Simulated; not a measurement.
Density of states of CsAu

```cif
data_structure
_symmetry_space_group_name_H-M 'P 1'
_symmetry_Int_Tables_number 1
_cell_length_a 4.2829
_cell_length_b 4.2829
_cell_length_c 4.2829
_cell_angle_alpha 90.000
_cell_angle_beta 90.000
_cell_angle_gamma 90.000
_cell_volume 78.56
loop_
_atom_site_label
_atom_site_type_symbol
_atom_site_fract_x
_atom_site_fract_y
_atom_site_fract_z
_atom_site_occupancy
Cs1 Cs 0.00000 0.00000 0.00000 1
Au1 Au 0.50000 0.50000 0.50000 1
```

The runs use the primitive cell with vectors (4.283, 0.000, 0.000), (0.000, 4.283, 0.000), (0.000, 0.000, 4.283) Å, to which the k mesh refers.

The conventional cell has a = 4.283 Å, b = 4.283 Å, c = 4.283 Å, α = 90.00°, β = 90.00°, γ = 90.00°. Cs (atom 1) is surrounded by 8 Au at 3.71 Å. Au (atom 2) is surrounded by 8 Cs at 3.71 Å.

Structure from Materials Project entry mp-2667 (possibly hypothetical), not relaxed further.

Spin–orbit coupling is left out, though it moves levels of the heavy atoms by tenths of an eV or more.

Computed with DFT, LDA, all-electron LAPW, scalar-relativistic.

Settings: a Γ-centred 7×7×7 k mesh, Fermi–Dirac smearing of 0.02 eV, basis error target 1 meV/atom, no spin polarisation.

States per eV and cell, averaged over 0.6 eV, from -2.8 to 3.6 eV, with energies (bin centres) from the valence-band top; empty bins are left out. The partial columns, the largest 4 alone, are projections on Löwdin-orthogonalised atomic shells (those that the program's projection atoms carry: the occupied ones and, for some elements, an empty d or f shell; other empty shells have no column), summed over atoms of an element. Weights on diffuse s and p shells depend on that basis and aren't pure angular character.

| E (eV) | total | Au 5d | Au 6s | Cs 6s | Cs 5p |
| --- | --- | --- | --- | --- | --- |
| -2.6 | 1.01 | 0.69 | 0.17 | 0.11 | 0.01 |
| -2.0 | 16.08 | 15.32 | 0.39 | 0.16 | 0.12 |
| -1.4 | 1.55 | 0.29 | 1.00 | 0.15 | 0.08 |
| -0.8 | 1.34 | 0.17 | 1.06 | 0.04 | 0.04 |
| -0.2 | 0.03 | 0.00 | 0.02 | 0.00 | 0.00 |
| 1.0 | 0.01 | 0.00 | 0.00 | 0.00 | 0.00 |
| 1.6 | 0.36 | 0.00 | 0.03 | 0.23 | 0.00 |
| 2.2 | 1.62 | 0.01 | 0.07 | 0.73 | 0.02 |
| 2.8 | 1.80 | 0.02 | 0.11 | 0.58 | 0.01 |
| 3.4 | 1.35 | 0.01 | 0.04 | 0.05 | 0.00 |

**Question.** Which of the resolved shells contributes most in the top eV of the valence band?

**Answer.** Au 6s, with 88 % of all states there; Au 5d follows with 5 %.

**Question.** Where is the centre of the filled Au 5d states between -14 eV and the top of the filled states?

**Answer.** -2.08 eV from the valence-band top.

Timing: the run behind this (2 atoms in its input) took 13 s on one thread (processor not recorded). The program was a development build.
